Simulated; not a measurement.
Mo₃Se₄ under strain: Electric field gradients

The cell is an entry of the Crystallography Open Database (COD), relaxed with PBE at fixed cell and then changed (z stretched by 1 %, ions relaxed).

```yaml
crystal:
  lattice:
    - [4.77250, 2.75540, 3.77404]
    - [-4.77250, 2.75540, 3.77404]
    - [0.00000, -5.51081, 3.77404]
  atoms:
    - { symbol: Mo, position: [0.22464, 0.41453, 0.54750] }
    - { symbol: Mo, position: [0.54750, 0.22464, 0.41453] }
    - { symbol: Mo, position: [0.41453, 0.54750, 0.22464] }
    - { symbol: Mo, position: [0.77536, 0.58547, 0.45250] }
    - { symbol: Mo, position: [0.45250, 0.77536, 0.58547] }
    - { symbol: Mo, position: [0.58547, 0.45250, 0.77536] }
    - { symbol: Se, position: [0.38095, 0.12638, 0.74753] }
    - { symbol: Se, position: [0.74753, 0.38095, 0.12638] }
    - { symbol: Se, position: [0.12638, 0.74753, 0.38095] }
    - { symbol: Se, position: [0.61905, 0.87362, 0.25247] }
    - { symbol: Se, position: [0.25247, 0.61905, 0.87362] }
    - { symbol: Se, position: [0.87362, 0.25247, 0.61905] }
    - { symbol: Se, position: [0.21693, 0.21693, 0.21693] }
    - { symbol: Se, position: [0.78307, 0.78307, 0.78307] }
```

Sites (sets of like atoms) are named by element and the number of their first atom in this list.

Computed with an electronic-structure code: DFT, PBE, plane waves and PAW, scalar-relativistic, 420 eV cutoff, Γ-centred 6×6×6 k-points, Fermi–Dirac smearing 0.05 eV.

Conventions: |V_zz| ≥ |V_yy| ≥ |V_xx|, η = (V_xx − V_yy)/V_zz, C_Q = eQV_zz/h.

⁹⁷Mo: I = 5/2, Q = 255.0 mb. Q values from Pyykkö, Mol. Phys. 116, 1328 (2018).

```tsv
site	atoms (order as listed)	first shell	V_zz (10²¹ V/m²)	η	C_Q (MHz)
Mo	1, 2, 3, 4, 5, 6	5 Se at 2.55–2.62 Å; also 4 Mo at 2.68–2.83 Å	3.26	0.68	20.1
Se7	7, 8, 9, 10, 11, 12	4 Mo at 2.55–2.62 Å	-8.77	0.72	–
Se13	13, 14	3 Mo at 2.55 Å	-3.63	0.00	–
```

An axis of threefold or higher order runs through Se13, so V_zz lies along it and η is zero.

Se has no stable isotope with a ground-state quadrupole moment in the table, so no C_Q is given.

The run finds no gap above 0.1 eV (a metal, or nearly one), so the gradients can move by 10 % or more with the k-mesh. Without spin–orbit coupling (the program notes it for Mo) the gradients can shift by some per cent, and by up to a factor of two, as the program warns.

Timing: the run behind this (14 atoms in its input) took 94 s on 4 threads of Intel Xeon Platinum 8259CL (Skylake/Cascade Lake), with a peak memory of 2 GiB. Command: `dft run input.yaml --threads 4 --pin off --max-ram 8192MiB --backend cpu --events-out ev --progress --plain --runs-dir out`. The host was shared, and the program was a development build.
